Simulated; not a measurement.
A run of the program is set up as follows.

input.yaml

```yaml
crystal:
  lattice:
    - [5.4206002078, 0.0, 0.0]
    - [-1.9380668938, 5.0684057274, 0.0]
    - [-1.7099167322, -2.4858155556, 4.8865885436]
  atoms:
    - { symbol: Zr, position: [0.5, 0.0, 0.0] }
    - { symbol: Zr, position: [0.68253909, 0.81711481, 0.49966408] }
    - { symbol: Zr, position: [0.31746091, 0.18288519, 0.50033592] }
    - { symbol: O, position: [0.32644166, 0.82661231, 0.23044715] }
    - { symbol: O, position: [0.87397444, 0.03165411, 0.2855448] }
    - { symbol: O, position: [0.46459987, 0.62532707, 0.71210682] }
    - { symbol: O, position: [0.12602556, 0.96834589, 0.7144552] }
    - { symbol: O, position: [0.53540013, 0.37467293, 0.28789318] }
    - { symbol: O, position: [0.67355834, 0.17338769, 0.76955285] }
hamiltonian:
  xc: pbe
  pseudopotentials: { kind: paw }
  hubbard: { sites: [{ species: Zr, l: d, u_eff: 4.0 }] }
kpoints:
  mp_grid: { grid: [6, 6, 6] }
  band_path:
    path:
      - [[-0.5, 0.0, 0.0], [0.0, 0.0, 0.0], [0.0, 0.0, 0.5]]
      - [[-0.5, 0.0, 0.5], [0.0, 0.0, 0.0], [0.0, 0.5, -0.5]]
      - [[-0.5, 0.5, -0.5], [0.0, 0.0, 0.0], [0.0, 0.5, 0.0]]
      - [[-0.5, 0.5, 0.0], [0.0, 0.0, 0.0]]
    npoints: 10
scf:
  occupations: { method: fermi_dirac, width: 0.05 }
  n_extra_bands: 22
output:
  forces: true
  stress: true
  eigenvalues: true
  fatbands: true
```

Potentials or basis: built-in PAW.

Launch:

```sh
$ dft run input.yaml --threads 4 --pin off --max-ram 11264MiB --backend cpu --events-out ev --progress --plain --runs-dir out
```

Task: What does it give for the largest force?

Result: 0.253 eV/Å.

Task: What does it give for the pressure?

Result: 5.9 GPa.

Task: What does it give for the band gap on the k mesh?

Result: 4.79 eV, indirect (least direct gap 5.07 eV).

Stress tensor (GPa, compression positive):
```
 6.10 -0.46 -0.15
-0.46  5.71 -0.26
-0.15 -0.26  5.91
```

Caveat: the pressure holds a Pulay correction of +0.5 GPa for the finite cutoff.

Timing: the PBE+U band structure behind this (9 atoms in its input) took 19 s of wall time on 4 threads of Arm Neoverse V2, with a peak memory of 1.3 GiB. The host was shared, and the program was a development build.
